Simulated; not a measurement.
**NbB₂: strain energy, fitted**

NbB₂, P6/mmm, a = 3.108 Å, c = 3.329 Å. The structure is a Materials Project entry; whether it is the stable form wasn't checked. The program: PBE, PAW, 420 eV, Γ-centred 15×15×12 mesh on 3 atoms, Gaussian smearing 0.10 eV; no spin polarisation. Series: biaxial strain in the a-b plane, c and atoms relaxed; x is the strain in per cent. y is the free energy over the unstrained cell, V0 = 9.284 Å³/atom.

| x (%) | y (meV/atom) |
| --- | --- |
| -4.5 | 63.50 |
| -3.0 | ? |
| -1.5 | 7.50 |
| 0.0 | 0.00 |
| 1.5 | 7.03 |
| 3.0 | 27.19 |
| 4.5 | 60.58 |

**Question.** Fit y = c2 x² + c3 x³ to the other rows, turn c2 into a modulus, and predict the missing energy.

**Answer.** Least squares on the rows shown. y = 3.0660 x² − 0.016048 x³. In eV per unit strain² c2 is 30.66; M is the biaxial modulus (E = M V0 ε²): 30.66 × 160.2 / (9.284) = 529 GPa. At x = -3.0 the fit asked for gives 28.03 meV/atom. The run gave 28.79 meV/atom, so the fit is 0.76 meV/atom too low, 1.2 % of the span of the series, against an rms of 0.26 meV/atom on the fitted rows. With a term in x⁴ added, a fit to the same known rows predicts 28.29 meV/atom, which recovers part of the miss; the known rows don't hold the rest.

Wall time of the runs with 3 atoms in the input, where recorded: PBE single point, 3.1 s; PBE cell relaxation (6 runs), 12 to 20 s each. They ran on one thread (processor not recorded). The times give a sense of scale, and aren't a controlled comparison. The program was a development build.
